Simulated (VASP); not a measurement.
A calculation with VASP 6.6.1 of VSe2 (ASE script, structure from a CIF):

File run.py:

```python
from ase.calculators.vasp import Vasp
from ase.dft.bandgap import bandgap
from ase.io import read

atoms = read('VSe2.cif', primitive_cell=True, subtrans_included=False)
atoms.set_initial_magnetic_moments([0.0, 0.0, 2.0])
calc = Vasp(
    directory='calc',
    xc='rpbe',
    pp='PBE',
    setups='recommended',
    pp_version='54',
    prec='Accurate',
    encut=520,
    ediff=1e-06,
    ismear=0,
    sigma=0.1,
    lreal=False,
    lasph=True,
    nelm=120,
    algo='Fast',
    isif=2,
    lwave=False,
    lcharg=False,
    ispin=2,
    lorbit=11,
    lmaxmix=4,
    kpts=[9, 9, 5],
    gamma=True,
)
atoms.calc = calc

print('energy (eV):', atoms.get_potential_energy())
print('free energy (eV):', atoms.get_potential_energy(force_consistent=True))
print('forces (eV/A):')
print(atoms.get_forces())
print('stress (eV/A^3, Voigt):', atoms.get_stress())
print('Fermi level (eV):', calc.get_fermi_level())
print('moment (muB):', atoms.get_magnetic_moment())
print('site moments (muB):', atoms.get_magnetic_moments())
gap, top, bottom = bandgap(calc)
print('band gap (eV):', gap, 'from (spin, k, band)', top, 'to', bottom)
```

File VSe2.cif:

```cif
data_VSe2
_cell_length_a 3.35500000
_cell_length_b 3.35500000
_cell_length_c 6.13400000
_cell_angle_alpha 90.00000000
_cell_angle_beta 90.00000000
_cell_angle_gamma 120.00000000
_space_group_name_H-M_alt 'P-3m1'
_space_group_name_Hall '-P 3 2"'
_space_group_IT_number 164
loop_
_space_group_symop_operation_xyz
'x,y,z'
'-x,-y,-z'
'-y,x-y,z'
'y,-x+y,-z'
'-x+y,-x,z'
'x-y,x,-z'
'y,x,-z'
'-y,-x,z'
'x-y,-y,-z'
'-x+y,y,z'
'-x,-x+y,-z'
'x,x-y,z'
loop_
_atom_site_label
_atom_site_type_symbol
_atom_site_symmetry_multiplicity
_atom_site_Wyckoff_symbol
_atom_site_fract_x
_atom_site_fract_y
_atom_site_fract_z
_atom_site_occupancy
Se1 Se 2 d 0.6666666667 0.3333333333 0.7500000000 1
V1 V 1 a 0.0000000000 0.0000000000 0.0000000000 1
```

Potentials or basis: VASP PAW PBE potentials, release 54 (Se, V_sv).

The run is started by

```console
$ python run.py
```

**Question.** Write the same calculation in another form: native input, structure from a POSCAR.

**Answer.** As run:

INCAR

```
  ALGO = Fast
  EDIFF = 1E-6
  ENCUT = 520
  GGA = RP
  ISIF = 2
  ISMEAR = 0
  ISPIN = 2
  LASPH = True
  LCHARG = False
  LMAXMIX = 4
  LORBIT = 11
  LREAL = False
  LWAVE = False
  MAGMOM = 0 0 2
  NELM = 150
  PREC = Accurate
  SIGMA = 0.1
```

File KPOINTS:

```
k-points
0
Gamma
  9 9 5
```

File POSCAR:

```
VSe2
1.0
    3.3550000000      0.0000000000      0.0000000000
   -1.6775000000      2.9055152297      0.0000000000
    0.0000000000      0.0000000000      6.1340000000
Se V
2 1
Cartesian
    1.6775000002      0.9685050765      4.6005000000
   -0.0000000002      1.9370101532      1.5335000000
    0.0000000000      0.0000000000      0.0000000000
```

Potentials or basis: VASP PAW PBE potentials, release 54 (Se, V_sv).

Run with:

```console
$ cat potpaw_PBE.54/Se/POTCAR potpaw_PBE.54/V_sv/POTCAR > POTCAR
$ mpirun -np 1 vasp_std > vasp.out
```

Both were run:

|  | ASE script, structure from a CIF | native input, structure from a POSCAR |
| --- | --- | --- |
| Pressure | 5.8 GPa | 5.8 GPa |
| Largest force | 0.481 eV/Å | 0.481 eV/Å |
| Band gap on the k mesh | none (metal or under the smearing width) | none (metal or under the smearing width) |
| Net moment | 0.74 μB per cell | 0.74 μB per cell |
| Site moments | Se -0.05; V +0.79 μB | Se -0.05; V +0.79 μB |
| Valence electrons inside the program's atomic spheres | Se 3.87; V 11.50 | Se 3.87; V 11.50 |

Keys that steer only the numerical path or the files written may differ.

Caveat: the PAW data sets were made with another functional, which shifts forces and pressure a little; this functional lacks dispersion, which binds the layers, so the pressure and a relaxed spacing across them are unreliable.

Two timed runs behind this (RPBE single point; inputs of 3 atoms) needed 2.5 min of wall time each, on one MPI rank of Intel Xeon Platinum 8488C (Sapphire Rapids). The hosts were shared with other jobs.
